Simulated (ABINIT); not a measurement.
# Nb3Si (Pm-3m) in ABINIT: reference runs

Reference runs on Nb3Si: the cell as given.

Program: ABINIT 10.8.3 (patched build). These are calculated values, not measurements. Logs are shortened: lines on timing, memory, paths and dates and some standing lists are left out, and cuts for length are marked. The log counts tension as positive stress, the text compression.

## Step 1: The crystal as given

The structure is cubic, space group Pm-3m (No. 221). Conventional cell: a = 4.220 Å, b = 4.220 Å, c = 4.220 Å, α = 90.00°, β = 90.00°, γ = 90.00°. Nb (site symmetry 4/mmm) is surrounded by 8 Nb at 2.98 Å and 4 Si at 2.98 Å. Si (site symmetry m-3m) is surrounded by 12 Nb at 2.98 Å.

## Step 2: Single point, PBE

run.abi reads:

```
# Pseudopotentials
pp_dirpath "./"
pseudos "Nb.GGA_PBE-JTH.xml, Si.GGA_PBE-JTH.xml"

# Structure
structure "poscar:POSCAR"
natom 4

# Plane-wave basis
ecut 16.0
pawecutdg 32.0
pawxcdev 0

# k points
kptopt 1
ngkpt 6 6 6
nshiftk 1
shiftk 0.0 0.0 0.0

# Exchange and correlation
ixc 11

# Bands and occupations
nband 26
occopt 3
tsmear 0.05 eV

# SCF cycle
nstep 100
tolvrs 1.0e-9

# Output
iomode 3
prtwf 0
prtden 0
prteig 0
prtebands 0
```

POSCAR reads:

```
Nb3Si
1.0
    4.2200000000      0.0000000000      0.0000000000
    0.0000000000      4.2200000000      0.0000000000
    0.0000000000      0.0000000000      4.2200000000
Nb Si
3 1
Direct
    0.5000000000      0.5000000000      0.0000000000  Nb
    0.5000000000      0.0000000000      0.5000000000  Nb
    0.0000000000      0.5000000000      0.5000000000  Nb
    0.0000000000      0.0000000000      0.0000000000  Si
```

Potentials or basis: JTH PAW PBE v2.0.

The run is started by

```bash
$ abinit run.abi > log 2>&1
```

run.abo:

```text
.Version 10.8.3 of ABINIT
 Symmetries : space group Pm -3 m (#221); Bravais cP (primitive cubic)
================================================================================
 Values of the parameters that define the memory need of the present run
     intxc =       0    ionmov =       0      iscf =      17    lmnmax =      18
     lnmax =       6     mgfft =      30  mpssoang =       3    mqgrid =    3001
     natom =       4  nloc_mem =       2    nspden =       1   nspinor =       1
    nsppol =       1      nsym =      48    n1xccc =       1    ntypat =       2
    occopt =       3   xclevel =       2
       mpw =        1562          nfft =       27000          nkpt =          20
 PAW method is used; the additional fine FFT grid is defined by:
   mgfftf=        45    nfftf =     91125
================================================================================
================================================================================

--------------------------------------------------------------------------------
------------- Echo of variables that govern the present computation ------------
--------------------------------------------------------------------------------
 -outvars: echo values of preprocessed input variables --------
            acell      1.0000000000E+00  1.0000000000E+00  1.0000000000E+00 Bohr
              amu      9.29063800E+01  2.80855000E+01
             ecut      1.60000000E+01 Hartree
              ixc          11
         kptrlatt        6    0    0      0    6    0      0    0    6
          kptrlen      4.78478655E+01
            natom           4
            nband          26
            ngfft          30      30      30
          ngfftdg          45      45      45
             nkpt          20
            nstep         100
             nsym          48
           ntypat           2
           occopt           3
        pawecutdg      3.20000000E+01 Hartree
         pawxcdev           0
           prtden           0
        prtebands           0
           prteig           0
            prtwf           0
            rprim      7.9746442513E+00  0.0000000000E+00  0.0000000000E+00
                       0.0000000000E+00  7.9746442513E+00  0.0000000000E+00
                       0.0000000000E+00  0.0000000000E+00  7.9746442513E+00
          spgroup         221
           tolvrs      1.00000000E-09
           tsmear      1.83746611E-03 Hartree
            typat      1  1  1  2
           useylm           1
           xangst      2.1100000000E+00  2.1100000000E+00  0.0000000000E+00
                       2.1100000000E+00  0.0000000000E+00  2.1100000000E+00
                       0.0000000000E+00  2.1100000000E+00  2.1100000000E+00
                       0.0000000000E+00  0.0000000000E+00  0.0000000000E+00
            xcart      3.9873221257E+00  3.9873221257E+00  0.0000000000E+00
                       3.9873221257E+00  0.0000000000E+00  3.9873221257E+00
                       0.0000000000E+00  3.9873221257E+00  3.9873221257E+00
                       0.0000000000E+00  0.0000000000E+00  0.0000000000E+00
             xred      5.0000000000E-01  5.0000000000E-01  0.0000000000E+00
                       5.0000000000E-01  0.0000000000E+00  5.0000000000E-01
                       0.0000000000E+00  5.0000000000E-01  5.0000000000E-01
                       0.0000000000E+00  0.0000000000E+00  0.0000000000E+00
            znucl       41.00000   14.00000

================================================================================

 chkinp: Checking input parameters for consistency.

================================================================================
== DATASET  1 ==================================================================

--- !DatasetInfo
iteration_state: {dtset: 1, }
dimensions: {natom: 4, nkpt: 20, mband: 26, nsppol: 1, nspinor: 1, nspden: 1, mpw: 1562, }
cutoff_energies: {ecut:  16.0, pawecutdg:  32.0, }
electrons: {nelect:   4.30000000E+01, charge:   0.00000000E+00, occopt:   3.00000000E+00, tsmear:   1.83746611E-03, }
meta: {optdriver: 0, ionmov: 0, optcell: 0, iscf: 17, paral_kgb: 0, }
...

 Exchange-correlation functional for the present dataset will be:
  GGA: Perdew-Burke-Ernzerhof functional - ixc=11
  J.P.Perdew, K.Burke, M.Ernzerhof, PRL 77, 3865 (1996)

 Real(R)+Recip(G) space primitive vectors, cartesian coordinates (Bohr,Bohr^-1):
 R(1)=  7.9746443  0.0000000  0.0000000  G(1)=  0.1253974  0.0000000  0.0000000
 R(2)=  0.0000000  7.9746443  0.0000000  G(2)=  0.0000000  0.1253974  0.0000000
[... 102 lines left out ...]
- [  0.0000E+00,   5.0000E-01,   5.0000E-01, Nb]
- [  0.0000E+00,   0.0000E+00,   0.0000E+00, Si]
cartesian_forces: # hartree/bohr
- [ -0.00000000E+00,  -0.00000000E+00,  -0.00000000E+00, ]
- [ -0.00000000E+00,  -0.00000000E+00,  -0.00000000E+00, ]
- [ -0.00000000E+00,  -0.00000000E+00,  -0.00000000E+00, ]
- [ -0.00000000E+00,  -0.00000000E+00,  -0.00000000E+00, ]
force_length_stats: {min:   0.00000000E+00, max:   0.00000000E+00, mean:   0.00000000E+00, }
...

 Integrated electronic density in atomic spheres:
 ------------------------------------------------
 Atom  Sphere_radius  Integrated_density
    1        2.22094         10.09455568
    2        2.22094         10.09455568
    3        2.22094         10.09455568
    4        1.90945          1.43082161

================================================================================

 ----iterations are completed or convergence reached----

 Mean square residual over all n,k,spin=   63.951E-09; max=  28.671E-06
 reduced coordinates (array xred) for    4 atoms
       0.500000000000      0.500000000000      0.000000000000
       0.500000000000      0.000000000000      0.500000000000
       0.000000000000      0.500000000000      0.500000000000
       0.000000000000      0.000000000000      0.000000000000
 rms dE/dt=  0.0000E+00; max dE/dt=  0.0000E+00; dE/dt below (all hartree)
    1       0.000000000000      0.000000000000      0.000000000000
    2       0.000000000000      0.000000000000      0.000000000000
    3       0.000000000000      0.000000000000      0.000000000000
    4       0.000000000000      0.000000000000      0.000000000000

 cartesian coordinates (angstrom) at end:
    1      2.11000000000000     2.11000000000000     0.00000000000000
    2      2.11000000000000     0.00000000000000     2.11000000000000
    3      0.00000000000000     2.11000000000000     2.11000000000000
    4      0.00000000000000     0.00000000000000     0.00000000000000

 cartesian forces (hartree/bohr) at end:
    1     -0.00000000000000    -0.00000000000000    -0.00000000000000
    2     -0.00000000000000    -0.00000000000000    -0.00000000000000
    3     -0.00000000000000    -0.00000000000000    -0.00000000000000
    4     -0.00000000000000    -0.00000000000000    -0.00000000000000
 frms,max,avg= 0.0000000E+00 0.0000000E+00   0.000E+00  0.000E+00  0.000E+00 h/b

 cartesian forces (eV/Angstrom) at end:
    1     -0.00000000000000    -0.00000000000000    -0.00000000000000
    2     -0.00000000000000    -0.00000000000000    -0.00000000000000
    3     -0.00000000000000    -0.00000000000000    -0.00000000000000
    4     -0.00000000000000    -0.00000000000000    -0.00000000000000
 frms,max,avg= 0.0000000E+00 0.0000000E+00   0.000E+00  0.000E+00  0.000E+00 e/A
 length scales=  1.000000000000  1.000000000000  1.000000000000 bohr
              =  0.529177210544  0.529177210544  0.529177210544 angstroms
 Fermi (or HOMO) energy (hartree) =   0.43048   Average Vxc (hartree)=  -0.43111
 Eigenvalues (hartree) for nkpt=  20  k points:
 kpt#   1, nband= 26, wtk=  0.00463, kpt=  0.0000  0.0000  0.0000 (reduced coord)
  -1.58334   -1.57637   -1.57637   -0.71401   -0.71401   -0.71401   -0.69766   -0.69766
  -0.69766   -0.68484   -0.68484   -0.68484    0.09723    0.27154    0.33003    0.33003
   0.34181    0.34181    0.34181    0.41738    0.41738    0.41738    0.48334    0.48334
   0.48334    0.55693
      occupation numbers for kpt#   1
   2.00000    2.00000    2.00000    2.00000    2.00000    2.00000    2.00000    2.00000
   2.00000    2.00000    2.00000    2.00000    2.00000    2.00000    2.00000    2.00000
   2.00000    2.00000    2.00000    1.99839    1.99839    1.99839    0.00000    0.00000
   0.00000    0.00000
 prteigrs : prtvol=0 or 1, do not print more k-points.

--- !EnergyTerms
iteration_state     : {dtset: 1, }
comment             : Components of total free energy in Hartree
kinetic             :  4.05676939040488E+01
hartree             :  3.33746575077741E+01
xc                  : -2.20650582357462E+01
Ewald energy        : -1.41469014885505E+02
psp_core            :  4.38448118715502E+00
local_psp           : -1.36719851549690E+02
PAW spherical_terms :  4.53301421193129E+01
internal            : -1.76596949952650E+02
'-kT*entropy'       : -1.66513979194989E-03
total_energy        : -1.76598615092442E+02
total_energy_eV     : -4.80549312578576E+03
...

--- !EnergyTermsDC
iteration_state     : {dtset: 1, }
comment             : '"Double-counting" decomposition of free energy'
band_energy         : -1.56872206525768E+01
Ewald energy        : -1.41469014885505E+02
psp_core            :  4.38448118715502E+00
xc_dc               : -3.05812855726451E+01
PAW spherical_terms :  6.75608673581079E+00
internal            : -1.76596953187761E+02
'-kT*entropy'       : -1.66513979194989E-03
total_energy_dc     : -1.76598618327553E+02
total_energy_dc_eV  : -4.80549321381762E+03
...

--- !EnergyTermsWithPAWCore
iteration_state     : {dtset: 1, }
comment             : 'Components of total free energy, including PAW core contributions'
Total energy        : -1.17500115766419E+04
Total energy DC     : -1.17500115798770E+04
Total energy (eV)   : -3.19734103406750E+05
Total energy DC (eV): -3.19734103494782E+05
...

 Cartesian components of stress tensor (hartree/bohr^3)
  sigma(1 1)=  5.37406735E-04  sigma(3 2)=  0.00000000E+00
  sigma(2 2)=  5.37406735E-04  sigma(3 1)=  0.00000000E+00
  sigma(3 3)=  5.37406735E-04  sigma(2 1)=  0.00000000E+00

-Cartesian components of stress tensor (GPa)         [Pressure= -1.5811E+01 GPa]
- sigma(1 1)=  1.58110520E+01  sigma(3 2)=  0.00000000E+00
- sigma(2 2)=  1.58110520E+01  sigma(3 1)=  0.00000000E+00
- sigma(3 3)=  1.58110520E+01  sigma(2 1)=  0.00000000E+00

== END DATASET(S) ==============================================================
================================================================================

 -outvars: echo values of variables after computation  --------
            acell      1.0000000000E+00  1.0000000000E+00  1.0000000000E+00 Bohr
           etotal     -1.7659861833E+02
            fcart     -0.0000000000E+00 -0.0000000000E+00 -0.0000000000E+00
                      -0.0000000000E+00 -0.0000000000E+00 -0.0000000000E+00
                      -0.0000000000E+00 -0.0000000000E+00 -0.0000000000E+00
                      -0.0000000000E+00 -0.0000000000E+00 -0.0000000000E+00
            rprim      7.9746442513E+00  0.0000000000E+00  0.0000000000E+00
                       0.0000000000E+00  7.9746442513E+00  0.0000000000E+00
                       0.0000000000E+00  0.0000000000E+00  7.9746442513E+00
           strten      5.3740673494E-04  5.3740673494E-04  5.3740673494E-04
                       0.0000000000E+00  0.0000000000E+00  0.0000000000E+00
           xangst      2.1100000000E+00  2.1100000000E+00  0.0000000000E+00
                       2.1100000000E+00  0.0000000000E+00  2.1100000000E+00
                       0.0000000000E+00  2.1100000000E+00  2.1100000000E+00
                       0.0000000000E+00  0.0000000000E+00  0.0000000000E+00
             xred      5.0000000000E-01  5.0000000000E-01  0.0000000000E+00
                       5.0000000000E-01  0.0000000000E+00  5.0000000000E-01
                       0.0000000000E+00  5.0000000000E-01  5.0000000000E-01
                       0.0000000000E+00  0.0000000000E+00  0.0000000000E+00
 Calculation completed.
```

It took 62 s on 1 thread of Arm Neoverse V2, shared host; peak memory 0.13 GiB.

What came out:

```
Free energy                                           : -4805.4932 eV
Pressure                                              : -15.8 GPa
Band gap on the k mesh                                : none (metal or under the smearing width)
Valence electrons inside the program's atomic spheres : Nb 10.09; Si 1.43
```

Levels at points of the mesh, in eV from the Fermi level:
| k point | band 18 | band 19 | band 20 | band 21 | band 22 | band 23 | band 24 | band 25 | band 26 |
| --- | --- | --- | --- | --- | --- | --- | --- | --- | --- |
| (0.00, 0.00, 0.00) | -2.41 | -2.41 | -0.36 | -0.36 | -0.36 | 1.44 | 1.44 | 1.44 | 3.44 |
| (0.50, 0.00, 0.00) | -1.80 | -1.05 | 0.00 | 0.00 | 0.28 | 0.29 | 1.26 | 1.55 | 1.55 |
| (0.50, 0.50, 0.00) | -1.16 | -1.16 | -1.03 | 0.08 | 0.08 | 0.97 | 1.30 | 1.30 | 1.32 |
| (0.50, 0.50, 0.50) | -1.93 | -1.93 | -0.04 | -0.04 | -0.04 | 1.29 | 1.29 | 1.29 | 1.60 |

Caveat: so large a pressure means that the cell lies far from this level's equilibrium, or that cutoff or potentials fall short.
